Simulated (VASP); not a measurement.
AgI (strained database structure): one PBE single-point calculation in two programs

```xyz
2
Lattice="0.0000 3.2347 3.2347 3.2347 0.0000 3.2347 3.2347 3.2347 0.0000" Properties=species:S:1:pos:R:3 pbc="T T T"
Ag    0.0000    0.0000    0.0000
I     3.2347    3.2347    3.2347
```

Datasets and cutoffs are each program's own. VASP's cell holds 18 valence electrons and the unnamed code's 36. The unnamed code's stress includes a Pulay correction; VASP's doesn't.

Cutoffs: 520 eV in VASP, 420 eV in the unnamed code. k meshes: 8×8×8 and 8×8×8.

```json
{"": "gap between bands v and c", "VASP": "0.92 eV", "unnamed code": "0.92 eV"}
{"": "least direct gap", "VASP": "1.84 eV", "unnamed code": "1.84 eV"}
{"": "pressure", "VASP": "-3.4 GPa", "unnamed code": "-3.4 GPa"}
```

Band v is the last that the valence electrons fill when counted band by band, and c is the next. Levels in eV from the top of v, the unnamed code:

```tsv
point	v−1	v	c	c+1
Γ	-0.92	-0.92	0.92	8.29
X	-1.72	-1.72	1.06	5.98
K	-1.90	-0.92	2.26	6.12
L	0.00	0.00	3.78	5.15
W	-1.99	-1.44	2.90	6.03
```

VASP:

```
point    v−1      v     c   c+1
    Γ  -0.92  -0.92  0.92  8.25
    X  -1.72  -1.72  1.06  5.97
    K  -1.90  -0.92  2.25  6.11
    L   0.00   0.00  3.77  5.15
    W  -1.99  -1.44  2.90  6.03
```

Timing: the PBE single point behind this (2 atoms in its input) took 35 s on one MPI rank of Intel Xeon Platinum 8488C. The command was `mpirun -np 1 vasp_std`. The host was shared, so the time is rough.
